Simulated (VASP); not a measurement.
# KF: a run that fails (new choice of local references for a machine-learned force field)

KF, Pm-3m (no. 221), 16 atoms in the cell. LDA, machine-learned force field (reselection and refit); PAW potentials K_pv, F (LDA set).

INCAR:
```
SYSTEM = KF
ML_LMLFF = .True.
ML_MODE = select
ML_ICRITERIA = 3
LWAVE = .False.
LCHARG = .False.
ML_MB = 1600
```

KPOINTS:
```
k-points
0
Gamma
  1 1 1
```

POSCAR:
```
KF
1.0
    6.5179100000      0.0000000000      0.0000000000
    0.0000000000      6.5179100000      0.0000000000
    0.0000000000      0.0000000000      6.5179100000
K F
8 8
Direct
    0.0000000000      0.0000000000      0.0000000000
    0.0000000000      0.0000000000      0.5000000000
    0.0000000000      0.5000000000      0.0000000000
    0.0000000000      0.5000000000      0.5000000000
    0.5000000000      0.0000000000      0.0000000000
    0.5000000000      0.0000000000      0.5000000000
    0.5000000000      0.5000000000      0.0000000000
    0.5000000000      0.5000000000      0.5000000000
    0.2500000000      0.2500000000      0.2500000000
    0.2500000000      0.2500000000      0.7500000000
    0.2500000000      0.7500000000      0.2500000000
    0.2500000000      0.7500000000      0.7500000000
    0.7500000000      0.2500000000      0.2500000000
    0.7500000000      0.2500000000      0.7500000000
    0.7500000000      0.7500000000      0.2500000000
    0.7500000000      0.7500000000      0.7500000000
```

Commands:
```
cat potpaw_LDA.64/K_pv/POTCAR potpaw_LDA.64/F/POTCAR > POTCAR
# ML_AB: 20 structures taken evenly from ../ML_AB.train, without thresholds and local references
mpirun -np 4 vasp_gam > vasp.out
```

VASP's last message:
```
Using Bayesian error threshold values from ML_AB file was selected (ML_ICRITERIA=3) but not all structures contain a CTIFOR value. Please use a different method to obtain Bayesian error thresholds (ML_ICRITERIA tag)
```

## What went wrong?

Cause: stored thresholds asked for where the file has none.

Changes that mend it:
```
- ML_ICRITERIA = 3
+ ML_ICRITERIA = 0
+ ML_CTIFOR = 0.02
```
